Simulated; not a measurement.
Crystal: EuO.

```
Eu O
1.0
     0.00000    2.57195    2.57195
     2.57195    0.00000    2.57195
     2.57195    2.57195    0.00000
Eu O
1 1
Direct
  0.00000 0.00000 0.00000
  0.50000 0.50000 0.50000
```

```yaml
Program: an electronic-structure code
Task: relaxation of cell and atoms
Functional: RPBE
Dispersion: D4
Potentials_or_basis: built-in PAW
Cutoff: "420 eV (not typed: the program's choice for these potentials)"
k_mesh: 9 × 9 × 9
Occupations: fermi-dirac, width 0.05 eV
Spin: collinear spin, ferromagnetic start
Starting_moments: "[7.0, 0.0] μB"
```

At the start: volume 17.01 Å³/atom.

Q: How do energy, volume and symmetry change on relaxing?

A: It ends after 7 steps and the volume is 16.12 Å³/atom (-5.3 %); space group Fm-3m (No. 225, to 0.05 Å); moment 6.98 μB per cell.

Step by step:
```
step  energy change (eV)  largest force (eV/Å)  volume (Å³)
   1              0.0000                0.0000        34.03
   2             -0.0140                0.0000        30.89
   3             -0.0295                0.0000        32.40
   4             -0.0299                0.0000        32.29
   5             -0.0265                0.0000        32.29
   6             -0.0267                0.0000        32.23
   7             -0.0267                0.0000        32.23
```

Final structure:
```
Eu O
1.0
     0.00000    2.52588    2.52588
     2.52588    0.00000    2.52588
     2.52588    2.52588    0.00000
Eu O
1 1
Direct
  0.00000 0.00000 0.00000
  0.50000 0.50000 0.50000
```

Caveat: the plane-wave basis is chosen anew once the cell has moved, so the energies of steps on either side of that aren't comparable; the pressure holds a Pulay correction of +0.4 GPa for the finite cutoff; a cell with one magnetic atom can't hold antiferromagnetic order, which such compounds often take; without U or exact exchange the f levels are misplaced, which can close gaps and shift moments and volumes; the PAW data sets come from PBE, with cores solved anew for the run's functional, which leaves a small shift of forces and pressure.

The RPBE+D4 cell relaxation behind this (2 atoms in its input) took 12 s on 2 threads of Arm Neoverse V1, with a peak memory of 0.33 GiB. Launch command: `dft run input.yaml --threads 2 --pin off --max-ram 5632MiB --backend cpu --events-out ev --progress --plain --runs-dir out`. The host was shared with other jobs. The program was a development build.
